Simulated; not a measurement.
**HgS under changes of volume**

One of the cells (25.047 Å³/atom); the others are scaled copies at fixed shape and fractional positions:

```
Hg S
1.0
     0.00000    2.92585    2.92585
     2.92585    0.00000    2.92585
     2.92585    2.92585    0.00000
Hg S
1 1
Direct
  0.00000 0.00000 0.00000
  0.75000 0.75000 0.75000
```

Measurements of this composition are mostly on another form, of space group No. 152.

* Program: an electronic-structure code
* Functional: revPBE
* Dispersion: D4
* Potentials or basis: built-in PAW
* Cutoff: 420 eV (not typed: the program's choice for these potentials)
* k mesh: 8 × 8 × 8
* Occupations: fermi-dirac, width 0.05 eV
* Spin: no spin polarisation

| volume (Å³/atom) | energy over the lowest point (meV/atom) | pressure (GPa) |
| --- | --- | --- |
| 23.544 | 40.27 | 6.3 |
| 24.045 | ? | ? |
| 24.546 | 11.16 | 3.1 |
| 25.047 | 3.60 | 1.8 |
| 25.548 | 0.02 | 0.6 |
| 26.049 | 0.00 | -0.5 |
| 26.550 | 3.13 | -1.5 |

What does the run at 24.045 Å³/atom give?

Energy over the lowest point 23.21 meV/atom; pressure 4.6 GPa.

Worked out: A Birch-Murnaghan fit of order 3 (a polynomial in V^(-2/3)) to the other rows has its minimum at 25.80 Å³/atom with B0 = V·E''(V) = 55 GPa and B' = 5.0. It gives 23.20 meV/atom at 24.045 Å³/atom, against the run's 23.21, and -dE/dV = 4.6 GPa, against 4.6.

Energies are extrapolated to zero smearing.

Caveats: pairwise dispersion overbinds metals, which lowers pressure and volume; the PAW data sets come from PBE, with cores solved anew for the run's functional, which leaves a small shift of forces and pressure.

Time and hardware: 7 timed runs behind this (revPBE+D4 single point; inputs of 2 atoms) needed 0.64 to 0.96 s of wall time each (median 0.67 s), on 2 threads of Intel Xeon Platinum 8581C (Emerald Rapids). Launch command: `dft run input.yaml --threads 2 --pin off --max-ram 5120MiB --backend cpu --events-out ev --progress --plain --runs-dir out`. The hosts were shared, so the times are rough. The program was a development build.
